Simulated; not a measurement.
# TiHg under strain

These are results of DFT r2SCAN, scalar-relativistic, plane waves, PAW, not measurements. Run with 500 eV cutoff, 14×14×10 k-mesh, Gaussian smearing of 0.10 eV, no spin polarisation.

Starting point, cell and atoms relaxed:

```xyz
2
Lattice="2.9849 0.0000 0.0000 0.0000 2.9849 0.0000 0.0000 0.0000 4.1086" Properties=species:S:1:pos:R:3 pbc="T T T"
Ti    1.4925    1.4925    2.0543
Hg    0.0000    0.0000    0.0000
```

Deformation: uniaxial strain along a, with the lengths of b and c and the atoms relaxed and the angles held, all within the symmetry that the strain leaves. Energies are extrapolated to zero smearing. Stress is positive in compression, on the Cartesian axes of the cell above.

Spin–orbit coupling is left out, which can shift energies with elements as heavy as these.

```csv
strain (%),ΔE (meV/atom),a (Å),b (Å),c (Å),σxx (GPa),σyy (GPa),σzz (GPa)
-2.0,2.8,2.925,2.999,4.146,2.48,-0.03,0.01
-1.0,0.6,2.955,2.992,4.127,1.17,-0.02,0.01
+0.0,0.0,2.985,2.985,4.109,-0.02,-0.02,0.02
+1.0,0.8,3.015,2.977,4.091,-1.01,0.01,0.00
+2.0,2.5,3.045,2.969,4.072,-1.78,0.02,-0.02
```

Wall time of the runs with 2 atoms in the input, where recorded: r2SCAN single point, 22 s; r2SCAN cell relaxation (4 runs), 2.5 to 3.2 min each. They ran on one thread (processor not recorded). Each time covers all that its run computed. The program was a development build.
